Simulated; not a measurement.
Runs of the program on AgI. Symmetry: Fm-3m, No. 225, cubic system. Conventional cell: a = 6.169 Å, b = 6.169 Å, c = 6.169 Å, α = 90.00°, β = 90.00°, γ = 90.00°. Around I (site symmetry m-3m) lie 6 Ag at 3.08 Å. Ag (site symmetry m-3m) is surrounded by 6 I at 3.08 Å. Measurements of this composition are mostly on another form, of space group No. 229.

```tsv
task	spin	cell	k mesh	gap on the mesh (eV)	pressure (GPa)
single point	off	strained by +1 %	8 × 8 × 8	(a)	(b)
single point	off	strained by +4 %	8 × 8 × 8	0.70	-1.3
relaxation of cell and atoms	SOC, no magnetisation	relaxed	6 × 6 × 6	0.48	0.0
single point	off	as given	8 × 8 × 8	0.74	-0.2
single point	off	strained by +2 %	8 × 8 × 8	0.71	-0.8
```

Alike in all rows: level PBE; potentials or basis built-in PAW; cutoff (eV) 420; smearing fermi-dirac 0.05 eV.

**Question.** Fill in the values left out.

**Answer.** (a) 0.72; (b) -0.5.

Caveats: spin-orbit coupling is left out, which moves the levels of the heavy elements (some runs); the plane-wave basis is chosen anew once the cell has moved, so the energies of steps on either side of that aren't comparable (some runs).

A k mesh can miss the band edges, and rows without SOC leave out spin-orbit coupling on Ag, I.

Wall-clock times with 2 atoms in the input: PBE single point (4 runs), 1.1 to 2.7 s each; PBE cell relaxation with spin-orbit coupling, 10 s. They ran on 2 threads of Arm Neoverse V1 or Arm Neoverse V2. Each time covers all that its run computed. The hosts were shared with other jobs. The program was a development build.
